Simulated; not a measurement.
NaBi (P4/mmm): electronic heat capacity and spin susceptibility from the density of states

Level of theory: DFT PBE, scalar-relativistic, plane waves, PAW.

Settings: cutoff 420 eV, Γ-centred mesh 12×12×10 on the computed 2-atom cell, Gaussian smearing of 0.10 eV; no spin polarisation.

Relaxed cell: P4/mmm, a = 3.424 Å, b = 3.424 Å, c = 4.955 Å, α = 90.00°, β = 90.00°, γ = 90.00°, 2 atoms in the primitive cell. Whether it is the stable form of this composition wasn't checked.

The density of states at the Fermi level is 0.736 states/eV in the cell of 2 atoms (1 formula unit; both spins, tetrahedra on a 18×18×15 mesh).

Question: What Sommerfeld coefficient and Pauli susceptibility does this give?

Answer: Per formula unit N(E_F) = 0.736 states/eV. γ = (π²/3) k_B² N(E_F) N_A = 2.357 mJ/(mol K²) per state/eV, so γ = 1.7 mJ/(mol K²), a mole of formula units. χ_P = μ_B² N(E_F) N_A = 3.23×10⁻⁵ emu/mol per state/eV gives 2.4×10⁻⁵ emu/mol. This is the bare band result: a measured γ of the same phase is as a rule larger by a factor 1 + λ from phonons and spin fluctuations, the spin part of χ is larger by the Stoner factor, and a measured χ also holds orbital and core terms. N(E_F) at one energy is sensitive to the mesh where the density of states has sharp peaks.

Spin-orbit coupling is left out, which matters for the bands of heavy elements.

Cost: a run of the PBE single point behind this (2 atoms in its input) needed 37 s (wall time) on one thread (processor not recorded). Command: `dft run input.yaml --threads 1 --pin off --max-ram 2560MiB --backend cpu --events-out ev --progress --plain --runs-dir out`. The program was a development build.
